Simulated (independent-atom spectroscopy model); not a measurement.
**Photoelectron survey of NbIr₃**

Material: NbIr₃, density 18.887 g/cm³ (from a cell in the Crystallography Open Database). Peak areas are calculated for a homogeneous solid (computed cross sections, dipole angular factors, TPP-2M paths, tabulated binding energies of the elements, no chemical shifts). The TPP-2M gap parameter is set to 0, which shortens the paths if the solid is an insulator. At this photon energy non-dipole terms are ignored and TPP-2M is extrapolated. Listed are full shells bound by more than 14 eV, with kinetic energy above 150 eV and area above 1 % of the strongest (a doublet is listed only if both partners pass the cuts on binding and kinetic energy, and then whole if its stronger partner passes 1 %); Auger lines and the 2s levels of N, O and F are left out, and shallow levels are bands in real solids.

Conditions: photon energy 5414.7 eV, 90° between source and analyser.

Peaks as binding energy (eV) (assignment, relative intensity): 48.0 (Ir 5p3/2, 5.1), 60.8 (Ir 4f7/2, 3.6), 63.0 (Ir 5p1/2, 2.8), 63.8 (Ir 4f5/2, 2.9), 95.2 (Ir 5s, 2.8), 296.3 (Ir 4d5/2, 25.1), 311.9 (Ir 4d3/2, 19.0), 360.6 (Nb 3p3/2, 4.3), 376.1 (Nb 3p1/2, 2.3), 466.6 (Nb 3s, 3.6), 495.8 (Ir 4p3/2, 29.1), 577.8 (Ir 4p1/2, 15.2), 691.1 (Ir 4s, 12.9), 2040.0 (Ir 3d5/2, 100.0), 2116.0 (Ir 3d3/2, 73.2), 2371.0 (Nb 2p3/2, 20.7), 2465.0 (Nb 2p1/2, 11.1), 2551.0 (Ir 3p3/2, 79.6), 2698.0 (Nb 2s, 12.1), 2909.0 (Ir 3p1/2, 35.8), 3174.0 (Ir 3s, 24.5).

Q: How do the shares of the listed intensity compare with the atomic fractions?

A: Ir: 88.8 % of the intensity, 75.0 % of the atoms; Nb: 11.2 % of the intensity, 25.0 % of the atoms. Subshell cross sections and mean free paths differ from peak to peak.
